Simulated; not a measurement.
## GeSe under changes of volume

One of the cells (22.567 Å³/atom); the others are scaled copies at fixed shape and fractional positions:

```
Se Ge
1.0
    10.79000    0.00000    0.00000
     0.00000    3.82000    0.00000
     0.00000    0.00000    4.38000
Se Ge
4 4
Direct
  0.14800 0.25000 0.50300
  0.64800 0.25000 0.99700
  0.35200 0.75000 0.00300
  0.85200 0.75000 0.49700
  0.87900 0.25000 0.10600
  0.37900 0.25000 0.39400
  0.62100 0.75000 0.60600
  0.12100 0.75000 0.89400
```

| Item | Value |
| --- | --- |
| Program | unnamed code |
| Functional | PBE |
| Potentials or basis | all-electron LAPW, scalar-relativistic |
| Cutoff | 280 eV (chosen from the basis error) |
| Basis error allowed | 0.001 eV/atom |
| k mesh | 3 × 7 × 6 |
| Occupations | fermi-dirac, width 0.05 eV |
| Spin | no spin polarisation |

```csv
volume (Å³/atom),energy over the lowest point (meV/atom),pressure (GPa),gap on the mesh (eV),largest force (eV/Å)
21.213,57.52,7.9,0.49,0.646
21.664,37.81,6.2,0.54,0.484
22.115,22.70,4.6,0.59,0.349
22.567,11.75,3.2,0.64,0.252
23.018,?,?,?,?
23.469,0.73,0.8,0.72,0.147
23.921,0.00,-0.2,0.76,0.225
```

Question: What does the run at 23.018 Å³/atom give?

Answer: Energy over the lowest point 4.53 meV/atom; pressure 1.9 GPa; gap on the mesh 0.68 eV; largest force 0.177 eV/Å.

Worked out: A Birch-Murnaghan fit of order 3 (a polynomial in V^(-2/3)) to the other rows has its minimum at 23.81 Å³/atom with B0 = V·E''(V) = 53 GPa and B' = 4.3 at fixed shape and positions, which overstates the stiffness. It gives 4.54 meV/atom at 23.018 Å³/atom, against the run's 4.53, and -dE/dV = 1.9 GPa, against 1.9. A straight line through the other rows of the gap, of slope 2.24 eV per unit of ln V, gives 0.68 eV, against the run's 0.68.

Energies are extrapolated to zero smearing.

Caveats: an odd mesh through Γ misses points on the zone boundary, where band edges often lie. Spin-orbit coupling on Ge, Se is left out.

Cost: 7 timed runs behind this (PBE single point; inputs of 8 atoms) took 45 to 62 s of wall time each (median 51 s), on 4 threads of Intel Xeon at 2.7 GHz. Launch command: `dft run input.yaml --threads 4 --pin off --max-ram 12288MiB --backend cpu --events-out ev --progress --plain --runs-dir out`. The hosts were shared, and the program was a development build.
